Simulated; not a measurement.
# AlNi3: relaxing cell and atoms, part 1 of 2

The task, for AlNi3: 2 runs in a chain (relaxing cell and atoms).

Method: DFT LDA, scalar-relativistic, plane waves, PAW.

**Experimental background.**

Stoichiometric Ni₃Al is a weak itinerant ferromagnet at ambient pressure, with an average ordered moment of 0.075 μB per Ni at low temperature and in low field, as quoted from earlier work [1]. The Curie temperature is 41 ± 1 K, from resistivity and magnetic susceptibility on samples similar to those of the pressure study [1]; the same paper also quotes 42 K [1].

Under hydrostatic pressure the Curie temperature falls towards zero at 82 ± 2 kbar [1]. This critical pressure comes from the resistivity of an annealed stoichiometric single crystal in a diamond anvil cell, and is marked by a peak in the T² coefficient [1]. It tests the calculated loss of magnetism under compression, while the moment tests the ambient ground state. Spin fluctuations, largely missing from a static density-functional calculation, lower both the moment and the critical pressure.

Compiled lattice parameters are 3.567 Å [2] and 0.357 nm [3], which agree to rounding. The compiled density, 7.5 g/cm³ [5], is a coarse check on the cell. Young's modulus is given as 178.5 GPa [5] and 25.9 × 10⁶ psi [4], the same stiffness in different units. Because the crystal is elastically anisotropic, one such modulus cannot test the separate elastic constants. Ni₃Al also exists over a range of composition, so these compiled figures are general checks, not fine tests.

Sources

[1] "Spin-fluctuation dominated electrical transport of Ni3Al at high pressure" (2004, arXiv:cond-mat/0411451)
[2] a printed reference work, on crystal structures of perovskite-related and ordered intermetallic compounds
[3] a printed reference work, on structure and creep of intermetallic compounds
[4] a printed reference work, on mechanical properties of ordered intermetallic compounds
[5] a printed reference work, on refractory metal alloys and structural intermetallic compounds

The runs below aren't set against these values.

## 1. The structure to begin with

The structure is cubic, space group Pm-3m (No. 221). Conventional cell: a = 3.481 Å, b = 3.481 Å, c = 3.481 Å, α = 90.00°, β = 90.00°, γ = 90.00°. Al (site symmetry m-3m) has 12 Ni at 2.46 Å as nearest neighbours. Around Ni (site symmetry 4/mmm) lie 4 Al at 2.46 Å and 8 Ni at 2.46 Å.

Structure file:

```xyz
4
Lattice="3.4805 0.0000 0.0000 0.0000 3.4805 0.0000 0.0000 0.0000 3.4805" Properties=species:S:1:pos:R:3 pbc="T T T"
Al    0.0000    0.0000    0.0000
Ni    0.0000    1.7403    1.7403
Ni    1.7403    0.0000    1.7403
Ni    1.7403    1.7403    0.0000
```

## 2. Relaxing cell and atoms: AlNi3, moments +++, 90 GPa

It takes the final geometry of an earlier run: starting moments are set anew.

Contents of input.yaml:

```yaml
crystal:
  lattice:
    - [3.480543831, 0.0, 0.0]
    - [0.0, 3.480543831, 0.0]
    - [0.0, 0.0, 3.480543831]
  atoms:
    - { symbol: Al, position: [0.0, 0.0, 0.0] }
    - { symbol: Ni, position: [0.0, 0.5, 0.5], spin: 0.5 }
    - { symbol: Ni, position: [0.5, 0.0, 0.5], spin: 0.5 }
    - { symbol: Ni, position: [0.5, 0.5, 0.0], spin: 0.5 }
magnetization:
  spin_polarized: true
scf:
  occupations: { method: gaussian, width: 0.05 }
output:
  forces: true
  stress: true
  populations: true
hamiltonian:
  xc: lda
relax:
  f_tol: 0.01
  cell: { stress_tol: 0.02, p_target: 90 }
kpoints:
  mp_grid: { grid: [20, 20, 20] }
```

On the command line:

```
$ dft run input.yaml --threads 4 --pin off --max-ram 8192MiB --backend cpu --events-out ev --progress --plain --runs-dir out
```

Log:

```text
Warning: RAYON_NUM_THREADS=4 ignored (pool sized by the plan → 4); use --threads N
Engine: dft, x86_64-unknown-linux-gnu
Pseudopotentials: kind: paw
Pseudopotential: Al, paw, valence charge 3, recommended cutoff 420 eV (normal), Al.paw
Pseudopotential: Ni, paw, valence charge 18, recommended cutoff 420 eV (normal), Ni.paw
Functional definition: SPW92
  exchange = slater_x
  correlation = pw_c
Crystal: 4 atoms, lattice volume = 42.164 Å³
Basis set: ecut = 420 eV, 799 PW (Γ)
Bands: 36, of which v1, the nominal top of the filled ones, is band 29 counted from 1 (28 counted from 0)
Symmetry: 48 space group operations
Space group: Pm-3m (ITA 221), of the structure as read, at distance tolerance 3.5e-5 Å
Magnetic group: BNS 221.92 (UNI 1594), of the structure as read, at distance tolerance 3.5e-5 Å
k-points: 286 of 8000
Non-local potential: Al, projectors of the file, l = 0: 2, l = 1: 2, l = 2: 1
Non-local potential: Ni, projectors of the file, l = 0: 3, l = 1: 2, l = 2: 3, l = 3: 1
PAW form: soft (Blöchl's): semilocal exchange-correlation on the pseudo side does not see the compensation charge
PAW frozen core: Al, regenerated for the run's functional, and the local potential with it (the file was generated under x = pbe(κ = 0.804, μ = 0.2195149727645171), c = pbe(β = 0.06672455060314922))
PAW frozen core: Ni, regenerated for the run's functional, and the local potential with it (the file was generated under x = pbe(κ = 0.804, μ = 0.2195149727645171), c = pbe(β = 0.06672455060314922))
PAW one-centre angular grid: Al, 110 points (default); XC on 64 Gauss nodes
PAW one-centre angular grid: Ni, 590 points (default); XC on 64 Gauss nodes
Initial density: superposition of atomic densities (chi_scale 0.1, normalization cell)
Starting moments: Σ|m| = 1.5 μB on 3 of 4 sites
Initial wavefunctions: pseudopotential atomic-orbital guess
Functional: x = slater, c = lda
SCF iter   1: F=—  HF=-17832.283276 eV  |F-HF|=—  |Δ(HF+E_count)|=         —  Δρ=6.51e-2 (↑6.51e-2 ↓6.39e-2)  dr2=3.75e0  dr2_m=4.36e-2  M=1.061 μB ∫|m|=1.319 μB  β_m=0.30  ethr=3.10e-3  ⟨swp⟩=5.5  Hψ=72394  notcnv=0  defer=109
Mixer restart at iter 1: flushing history
preconditioner: auto → Kerker (q_TF=auto, 2.869 Å⁻¹)  [metal: Δε(μ)=0.001 eV  Ē_g=8.203 eV  σ=0.050 eV  W_gap=0.01  n_scr=18 (ndim 8)  ℏωp=32.9 eV  f_vac=0.000  D(μ)=2.51/eV (n_scr^D=26)]
spin=Collinear: Kerker preconditioning applied to the charge; magnetization (m = ρ↑ − ρ↓) channel mixes plain (no charge-response kernel on spin).
SCF iter   2: F=—  HF=-17831.019370 eV  |F-HF|=—  |Δ(HF+E_count)|=    1.26e0  Δρ=2.54e-2 (↑1.47e-2 ↓2.54e-2)  dr2=3.58e-1  dr2_m=2.33e-2  M=1.055 μB ∫|m|=1.254 μB  β_m=0.29  ethr=3.10e-3  ⟨swp⟩=2.2  Hψ=36352  notcnv=0  defer=1201
SCF iter   3: F=—  HF=-17832.212395 eV  |F-HF|=—  |Δ(HF+E_count)|=    1.19e0  Δρ=2.26e-2 (↑1.19e-2 ↓2.26e-2)  dr2=3.61e-1  dr2_m=2.05e-2  M=1.011 μB ∫|m|=1.208 μB  β_m=0.64  ethr=6.27e-4  ⟨swp⟩=3.0  Hψ=35962  notcnv=0  defer=1188
SCF iter   4: F=—  HF=-17834.676848 eV  |F-HF|=—  |Δ(HF+E_count)|=    2.46e0  Δρ=3.50e-2 (↑1.77e-2 ↓3.50e-2)  dr2=9.61e-1  dr2_m=3.27e-2  M=0.799 μB ∫|m|=0.995 μB  β_m=0.30  ethr=6.27e-4  ⟨swp⟩=3.0  Hψ=35331  notcnv=0  defer=1184
SCF iter   5: F=-17834.855517 eV  HF=-17834.926455 eV  |F-HF|=7.09e-2  |Δ(HF+E_count)|=   2.50e-1  Δρ=8.87e-3 (↑8.87e-3 ↓8.00e-3)  dr2=8.59e-2  dr2_m=1.45e-2  M=0.746 μB ∫|m|=0.917 μB  β_m=0.59  ethr=6.27e-4  ⟨swp⟩=3.1  Hψ=39742  notcnv=0  defer=1161
SCF iter   6: F=-17834.882224 eV  HF=-17834.879140 eV  |F-HF|=3.08e-3  |Δ(HF+E_count)|=         —  Δρ=1.07e-2 (↑1.07e-2 ↓3.09e-3)  dr2=2.40e-2  dr2_m=1.31e-2  M=0.610 μB ∫|m|=0.738 μB  β_m=0.59  ethr=1.51e-4  ⟨swp⟩=2.2  Hψ=33828  notcnv=0  defer=1163
Mixer restart at iter 6: flushing history
SCF iter   7: F=—  HF=-17834.888498 eV  |F-HF|=—  |Δ(HF+E_count)|=   9.36e-3  Δρ=4.34e-3 (↑4.34e-3 ↓2.25e-3)  dr2=5.45e-3  dr2_m=3.43e-3  M=0.605 μB ∫|m|=0.724 μB  β_m=0.79  ethr=4.20e-5  ⟨swp⟩=2.0  Hψ=34835  notcnv=0  defer=1150
SCF iter   8: F=—  HF=-17834.897009 eV  |F-HF|=—  |Δ(HF+E_count)|=   8.51e-3  Δρ=5.68e-3 (↑5.68e-3 ↓5.54e-3)  dr2=2.92e-2  dr2_m=6.12e-6  M=0.607 μB ∫|m|=0.718 μB  β_m=0.59  ethr=9.57e-6  ⟨swp⟩=2.0  Hψ=38503  notcnv=0  defer=1150  recentre
SCF iter   9: F=—  HF=-17834.890305 eV  |F-HF|=—  |Δ(HF+E_count)|=   6.70e-3  Δρ=5.62e-4 (↑5.13e-4 ↓5.62e-4)  dr2=2.82e-4  dr2_m=1.05e-5  M=0.600 μB ∫|m|=0.708 μB  β_m=0.74  ethr=9.57e-6  ⟨swp⟩=2.0  Hψ=38483  notcnv=0  defer=1150
SCF iter  10: F=—  HF=-17834.890382 eV  |F-HF|=—  |Δ(HF+E_count)|=   7.69e-5  Δρ=4.51e-4 (↑3.95e-4 ↓4.51e-4)  dr2=1.80e-4  dr2_m=3.86e-7  M=0.600 μB ∫|m|=0.708 μB  β_m=0.87  ethr=4.96e-7  ⟨swp⟩=2.0  Hψ=29873  notcnv=0  defer=1148
SCF iter  11: F=—  HF=-17834.890349 eV  |F-HF|=—  |Δ(HF+E_count)|=   3.30e-5  Δρ=1.11e-4 (↑5.84e-5 ↓1.11e-4)  dr2=1.18e-5  dr2_m=9.47e-7  M=0.600 μB ∫|m|=0.708 μB  β_m=0.91  ethr=3.15e-7  ⟨swp⟩=2.1  Hψ=29981  notcnv=0  defer=1148
SCF iter  12: F=—  HF=-17834.890345 eV  |F-HF|=—  |Δ(HF+E_count)|=   4.54e-6  Δρ=1.04e-5 (↑8.23e-6 ↓1.04e-5)  dr2=1.14e-7  dr2_m=1.65e-9  M=0.600 μB ∫|m|=0.708 μB  β_m=0.95  ethr=2.08e-8  ⟨swp⟩=2.0  Hψ=24569  notcnv=0  defer=1148
SCF iter  13: F=—  HF=-17834.890345 eV  |F-HF|=—  |Δ(HF+E_count)|=   3.25e-8  Δρ=3.85e-6 (↑3.85e-6 ↓3.42e-6)  dr2=1.19e-9  dr2_m=4.68e-9  M=0.600 μB ∫|m|=0.708 μB  β_m=0.98  ethr=2.01e-10  ⟨swp⟩=2.0  Hψ=32552  notcnv=0  defer=1148
SCF iter  14: F=-17834.890345 eV  HF=-17834.890345 eV  |F-HF|=1.46e-11  |Δ(HF+E_count)|=  3.35e-10  Δρ=5.27e-7 (↑2.95e-7 ↓5.27e-7)  dr2=4.47e-11  dr2_m=4.87e-11  M=0.600 μB ∫|m|=0.708 μB  ethr=2.08e-12  ⟨swp⟩=1.6  Hψ=54134  notcnv=0
at 1 of the mixer's solves, the last at iteration 4, it left a direction of its history that read negative out of its fit and stepped the other way along it
SCF 1 converged in 14 iterations: F = -17834.890345 eV  dr2 = 4.47e-11
relax step   1: F+E_penalty+E_count = -17834.89034461 eV  Δ(F+E_penalty+E_count) = +0.000e0 eV  max|allowed force component| = 6.991e-29 eV/Å  Δτ_max = 0.0000 Å  P = -0.000 GPa  Ω = 42.164 Å³  (14 SCF iters, dr2 threshold 1.00e-7 eV, accepted)
[... 21 lines left out ...]
relax step   2: F+E_penalty+E_count = -17834.15048179 eV  Δ(F+E_penalty+E_count) = +7.399e-1 eV  max|allowed force component| = 6.495e-29 eV/Å  Δτ_max = 0.0000 Å  P = +46.690 GPa  Ω = 36.293 Å³  energy of the carried Pulay correction = +4.270e-3 eV  (12 SCF iters, dr2 threshold 4.00e-7 eV, accepted)
[... 22 lines left out ...]
relax step   3: F+E_penalty+E_count = -17832.19710697 eV  Δ(F+E_penalty+E_count) = +1.953e0 eV  max|allowed force component| = 1.052e-28 eV/Å  Δτ_max = 0.0000 Å  P = +111.069 GPa  Ω = 32.157 Å³  energy of the carried Pulay correction = +7.685e-3 eV  (13 SCF iters, dr2 threshold 4.00e-7 eV, accepted)
[... 19 lines left out ...]
relax step   4: F+E_penalty+E_count = -17832.96575460 eV  Δ(F+E_penalty+E_count) = -7.686e-1 eV  max|allowed force component| = 3.464e-29 eV/Å  Δτ_max = 0.0000 Å  P = +87.639 GPa  Ω = 33.403 Å³  energy of the carried Pulay correction = +6.617e-3 eV  (12 SCF iters, dr2 threshold 4.00e-7 eV, accepted)
[... 16 lines left out ...]
relax step   5: F+E_penalty+E_count = -17832.89059931 eV  Δ(F+E_penalty+E_count) = +7.516e-2 eV  max|allowed force component| = 1.573e-29 eV/Å  Δτ_max = 0.0000 Å  P = +89.996 GPa  Ω = 33.267 Å³  energy of the carried Pulay correction = +6.732e-3 eV  (11 SCF iters, dr2 threshold 4.00e-7 eV, accepted)
[... 17 lines left out ...]
relax step   6: F+E_penalty+E_count = -17832.88517033 eV  Δ(F+E_penalty+E_count) = +5.429e-3 eV  max|allowed force component| = 6.426e-30 eV/Å  Δτ_max = 0.0000 Å  P = +89.991 GPa  Ω = 33.267 Å³  stress off target by 9.02e-3 GPa  SCF on the basis re-selected at this cell (its energy is not comparable with the rows above)  (12 SCF iters)
basis re-selected at this cell: Δ(F+E_penalty+E_count) = +5.429e-3 eV, ΔP = -0.005 GPa vs the last step (what re-selecting the basis moved, of the pressure what is left beyond the Pulay correction that the steps carried, after the strain that the cell walked since its last selection, with what the two solves' SCF thresholds leave and, on support functions, any second-order correction that the steps lacked; it is no measure of the basis error at this ecutwfc). This SCF's stress stands 9.02e-3 GPa from its target on what of the cell is left free (relax.cell.stress_tol is 2.00e-2 GPa) and its largest allowed force component is 6.43e-30 eV/Å (relax.f_tol is 1.00e-2 eV/Å): within both
SCF converged after 12 iterations
Magnetization: 0.0000 μB (28.5000 up, 28.5000 down)
Absolute magnetization: 0.0000 μB (∫|ρ↑−ρ↓|, with the PAW one-centre terms)
Spin contamination: 0.0000 ħ² per cell (⟨S²⟩ above its minimum at these occupations)
Per-site moments (μB) at R_I (Å): [(-1.7585510981818428e-9, 0.9380959534733887), (3.8716368165915205e-8, 0.9380959534733887), (3.8716368040773445e-8, 0.9380959534733887), (3.871636789988849e-8, 0.9380959534733887)]
Free energy (F): -17832.885170 eV
Harris-Foulkes:  -17832.885170 eV  (|F-HF|=3.64e-12)
Internal energy: -17832.879815 eV  (E = F + TS)
E sigma→0 (E₀):  -17832.882493 eV
Entropy (-TS):   -0.005355 eV (-1.339 meV/atom)
Fermi energy:    22.426120 eV
--- Per-component energies (eV) ---
  E_band       = -592.103046
  E_kinetic    = 909.784291
  E_local      = -10610.363617  (includes V_loc(G=0)·N_el)
  E_nonlocal   = 1927.722172
  E_hartree    = 4568.288335
  E_xc         = -308.767893
  E_vxc        = -378.070525  (∫ρ·V_xc dr)
  E_paw        = -5132.314091  (= ΣΔE_a)
  E_vpaw       = -1577.753345  (= ΣTr[D̂ρ^β])
  E_aug_tail   = 0.001346  (compensation charges beyond the density's cutoff)
  E_ewald      = -9188.588435
  E_core_change = 1.358078  (= ΣΔE_core)
  E_smearing   = -0.005355  (= −TS)
  E_closure    = 0.000000  (closes the sum)
  Σ components = -17832.885170   (vs F -17832.885170, Δ=0.00e0)
--- Forces (eV/Å), atoms counted from 1 ---
  atom   1  Al     0.00000000    -0.00000000    -0.00000000
  atom   2  Ni     0.00000000    -0.00000000     0.00000000
  atom   3  Ni     0.00000000     0.00000000    -0.00000000
  atom   4  Ni    -0.00000000     0.00000000     0.00000000
  max |Σ_I F_I| component: 8.15e-30 eV/Å
--- Stress (GPa, compression-positive) ---
       89.990977       0.000000      -0.000000
        0.000000      89.990977       0.000000
       -0.000000       0.000000      89.990977
  P = ⅓ Tr σ = 89.9910 GPa (899.910 kbar)
--- Band table (eV; the first three rows and the last of 572) ---
  k-point 0 ↑: bands = ["-80.3438", "-80.2307", "-80.2307", "-41.3402", "-41.3402", "-41.3402", "-41.1282", "-41.1282", "-41.1282", "-40.9241", "-40.9241", "-40.9241", "10.2144", "15.9757", "16.9699", "16.9699", "17.5161", "17.5161", "17.5161", "20.5113", "20.5113", "20.5113", "21.8006", "21.8006", "22.3547", "22.7301", "22.7301", "22.7301", "23.4204", "23.4204", "23.4204", "30.9172", "30.9172", "33.0094", "37.3870", "37.3870"]
[... 3 lines left out ...]
--- Relaxed structure (5 steps of the walk, 5 accepted, 1 SCFs on fresh bases) ---
  F+E_penalty+E_count = -17832.88517033 eV   max|allowed force component| = 6.426e-30 eV/Å   (the final SCF, on the basis selected at the relaxed cell)
  cell:  # Å, volume = 33.2671 Å³
    - [3.2161648974773, 1.2839532962581572e-34, -1.0271626370065257e-33]
    - [3.851859888774472e-34, 3.2161648974772996, -5.456801509097168e-34]
    - [-1.2839532962581571e-33, 2.246918268451775e-34, 3.2161648974772996]
  atoms:
    - { symbol: Al, position: [3.256646301264519e-35, -5.331677572781217e-36, -1.1527951508729461e-36] }
    - { symbol: Ni, position: [-3.3142860587916925e-35, 0.5, 0.5] }
    - { symbol: Ni, position: [0.5, 1.0807454539511074e-35, 0.5] }
    - { symbol: Ni, position: [0.5, 0.5, -1.1527951508876153e-36] }
--- Löwdin populations: 4 sites ---
  site symbol       q [e]    m [muB]
     0     Al      3.4314    -0.0000
     1     Ni     17.6716     0.0000
     2     Ni     17.6716     0.0000
     3     Ni     17.6716     0.0000
  spilling = 0.009716 (of n_electrons = 57.000000)
```

It took 51 s on 4 threads of Intel Xeon 6975P-C (Granite Rapids), shared host; peak memory 0.92 GiB.

Step by step:

```csv
step,E - E(step 1) (eV/cell),largest force component (eV/Å),pressure (GPa),volume (Å³)
1,0.0000,0.0000,0.00,42.16
2,0.7399,0.0000,46.69,36.29
3,2.6932,0.0000,111.07,32.16
4,1.9246,0.0000,87.64,33.40
5,1.9997,0.0000,90.00,33.27
6,2.0052,0.0000,89.99,33.27
```

Step 1 is the start. Step 6 repeats the geometry before it on a plane-wave basis chosen anew for that cell, so its energy need not be comparable with the rows above.

«Before» is this run's own start.

|  | before | after | change |
| --- | --- | --- | --- |
| a (Å) | 3.481 | 3.216 | -7.6 % |
| b (Å) | 3.481 | 3.216 | -7.6 % |
| c (Å) | 3.481 | 3.216 | -7.6 % |
| volume (Å³/atom) | 10.54 | 8.32 | -21.1 % |
| shortest distance (Å) | 2.461 | 2.274 | -7.6 % |
| space group (0.01 Å) | Pm-3m | Pm-3m | same |

The run keeps the 48 symmetry operations of the start, so it could not have lowered the symmetry.

Per atom:

```tsv
atom	Löwdin electrons
Al1	3.43
Ni2	17.67
Ni3	17.67
Ni4	17.67
```

The Löwdin counts miss 0.55 of the 57 electrons, which the atomic orbitals do not span, so they are no charges.

(Continued in part 2 of 2.)
